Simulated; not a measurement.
# ZrH2: a hydrostatic pressure series

An exercise on one series of results from a longer session: the logs are not shown, and one member is left open.

Method: DFT PBE, scalar-relativistic, plane waves, PAW.

1 further run of the same task is left out (set aside as unsound or not needed).

### Starting point

The structure is cubic, space group Fm-3m (No. 225). The conventional cell has a = 4.808 Å, b = 4.808 Å, c = 4.808 Å, α = 90.00°, β = 90.00°, γ = 90.00°. Zr (site symmetry m-3m) is surrounded by 8 H at 2.08 Å. H (site symmetry -43m) has 4 Zr at 2.08 Å as nearest neighbours.

Structure file:

```cif
data_structure
_symmetry_space_group_name_H-M 'P 1'
_symmetry_Int_Tables_number 1
_cell_length_a 3.3998
_cell_length_b 3.3998
_cell_length_c 3.3998
_cell_angle_alpha 60.000
_cell_angle_beta 60.000
_cell_angle_gamma 60.000
_cell_volume 27.79
loop_
_atom_site_label
_atom_site_type_symbol
_atom_site_fract_x
_atom_site_fract_y
_atom_site_fract_z
_atom_site_occupancy
Zr1 Zr 0.00000 0.00000 0.00000 1
H1 H 0.75000 0.75000 0.75000 1
H2 H 0.25000 0.25000 0.25000 1
```

It goes back to an entry of the Materials Project, which need not be the stable form.

This cell was relaxed beforehand with the same method: volume 9.26 Å³/atom, gap on the mesh none (metal).

The first run:

input.yaml

```yaml
crystal:
  lattice:
    - [0.0, 2.4117508196, 2.4117508196]
    - [2.4117508196, 0.0, 2.4117508196]
    - [2.4117508196, 2.4117508196, 0.0]
  atoms:
    - { symbol: Zr, position: [0.0, 0.0, 0.0] }
    - { symbol: H, position: [0.75, 0.75, 0.75] }
    - { symbol: H, position: [0.25, 0.25, 0.25] }
basis:
  ecutwfc: 420
kpoints:
  mp_grid: { grid: [16, 16, 16] }
hamiltonian:
  xc: pbe
scf:
  occupations: { method: gaussian, width: 0.1 }
output:
  forces: true
  stress: true
  eigenvalues: true
relax:
  adjacent_minimum: "off"
  f_tol: 0.008
  max_steps: 50
  cell: { stress_tol: 0.08, p_target: -1.0 }
```

Among the steps run: Relaxing at -1 GPa; Target pressure 1 GPa; Target pressure 4 GPa; Target pressure 12 GPa; Target pressure 25 GPa; 50 GPa; Target pressure 90 GPa.

One of the session's tables, all rows but one given; the rest of the session is left out.

It belongs to the step «Volume, cell and gap against pressure». Lengths are those of the vectors of the cell that was run:

| P (GPa) | V (Å³/atom) | a (Å) | b (Å) | c (Å) | ΔH (eV/atom) |
| --- | --- | --- | --- | --- | --- |
| -1 | 9.33 | 3.408 | 3.408 | 3.408 | -0.058 |
| 0 | 9.26 | 3.400 | 3.400 | 3.400 | 0.000 |
| 1 | 9.19 | 3.391 | 3.391 | 3.391 | 0.058 |
| 4 | 9.00 | 3.367 | 3.367 | 3.367 | 0.228 |
| 12 | 8.57 | 3.313 | 3.313 | 3.313 | 0.666 |
| 25 | 8.04 | 3.243 | 3.243 | 3.243 | 1.339 |
| 50 | ? | ? | ? | ? | ? |
| 90 | 6.57 | 3.032 | 3.032 | 3.032 | 4.260 |

**Question.** Estimate the row for P (GPa) = 50.

Worked estimate for «V (Å³/atom)». A straight line through the neighbours (25, 8.04) and (90, 6.57) gives 8.04 + (6.57 − 8.04) × (50 − 25) / (90 − 25) = 7.47; a parabola fitted to 3 rows on both sides gives 7.24.

**Answer.** V (Å³/atom): 7.32; a (Å): 3.143; b (Å): 3.143; c (Å): 3.143; ΔH (eV/atom): 2.533. In «V (Å³/atom)» the line misses by +0.15 and the parabola by -0.08.

ΔH is E + PV over the energy at zero pressure; a, b and c are the vectors of the computed cell. 

Caveats from the session: Other structures may take over in this range; these runs cannot find them.

Run times: 8 timed runs behind this (inputs of 3 atoms) needed 4.5 to 18 s of wall time each (median 8.8 s), on one thread (processor not recorded). Of these: PBE cell relaxation, 18 s. The program was a development build.
